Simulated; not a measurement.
Al3Cu2 (P-3m1)

These are results of an electronic-structure code, DFT PBE, scalar-relativistic, plane waves, PAW, not measurements.

Cutoff 420 eV; k points 12×12×8 on the computed 5-atom cell (Γ-centred); Gaussian smearing, width 0.10 eV; no spin polarisation.

The structure is relaxed at this level of theory with its symmetry kept. Whether it is the stable form of this composition wasn't checked.

```cif
data_structure
_symmetry_space_group_name_H-M 'P 1'
_symmetry_Int_Tables_number 1
_cell_length_a 4.1427
_cell_length_b 4.1427
_cell_length_c 5.0403
_cell_angle_alpha 90.000
_cell_angle_beta 90.000
_cell_angle_gamma 120.000
_cell_volume 74.91
loop_
_atom_site_label
_atom_site_type_symbol
_atom_site_fract_x
_atom_site_fract_y
_atom_site_fract_z
_atom_site_occupancy
Al1 Al 0.00000 0.00000 0.00000 1
Al2 Al 0.33333 0.66667 0.35119 1
Al3 Al 0.66667 0.33333 0.64881 1
Cu1 Cu 0.33333 0.66667 0.84018 1
Cu2 Cu 0.66667 0.33333 0.15982 1
```

| Item | Value |
| --- | --- |
| Space group | P-3m1 (No. 164) |
| Volume per atom | 101.1 bohr³ |
| Formation energy from the elements' standard states (uncorrected) | -0.162 eV/atom |
| Kohn–Sham band gap | none (metal) |
| Density of states at the Fermi level | 1.30 states/eV per cell |
| Löwdin character within 0.5 eV of the Fermi level | Al 3p 50 %, Al 3s 24 %, Cu 3d 11 %, unprojected 8 % |
| Bader charges (e) | Al (1 in the cell) 1.24, Al (2 in the cell) 1.25, Cu (2 in the cell) -1.87 |

Time and hardware: 3 timed runs behind this needed 1.9 to 71 s of wall time each, on one thread of Intel Xeon 6975P-C (Granite Rapids), where recorded. Of these: PBE single point, 71 s. Launch command of the longest: `dft run input.yaml --threads 1 --pin off --max-ram 2560MiB --backend cpu --events-out ev --progress --plain --runs-dir out`. Some hosts were shared, so the times are rough. The program was a development build.
